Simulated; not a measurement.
Structure relaxation of TaCo2

Theory: DFT PBE, scalar-relativistic, plane waves, PAW. Cutoff 420 eV, Γ-centred k mesh, Gaussian smearing, collinear spin, first started from parallel moments.

This is the end of a relaxation of cell and atoms.

```
CELL_PARAMETERS angstrom
0.00000 3.36262 3.36262
3.36262 0.00000 3.36262
3.36262 3.36262 0.00000
ATOMIC_POSITIONS crystal
Ta 0.00000 0.00000 0.00000
Ta 0.25000 0.25000 0.25000
Co 0.62500 0.62500 0.62500
Co 0.12500 0.62500 0.62500
Co 0.62500 0.62500 0.12500
Co 0.62500 0.12500 0.62500
```

The zero of energy is the elements' standard structures at the same level; no fitted shifts are applied.

**Question.** What space group does it have?

**Answer.** Fd-3m (No. 227). Conventional cell: a = 6.725 Å. Ta is coordinated by 12 Co at 2.79 Å and 4 Ta at 2.91 Å; Co has 6 Co at 2.38 Å and 6 Ta at 2.79 Å.

**Question.** What is its formation energy per atom?

**Answer.** -0.23 eV/atom.

**Question.** Is it a metal?

**Answer.** Yes, bands cross the Fermi level on the 10×10×10 mesh.

**Question.** What net moment does it keep?

**Answer.** 0.22 μB per atom, with site moments up to 0.36 μB.

The final run used a 10×10×10 mesh on its 6-atom cell and 0.10 eV smearing. For metals, differences of a few meV/atom aren't resolved. Spin–orbit coupling is left out.

Cost: 2 runs of about 2.6 core-minutes in all, on Arm Neoverse V2 (shared hosts).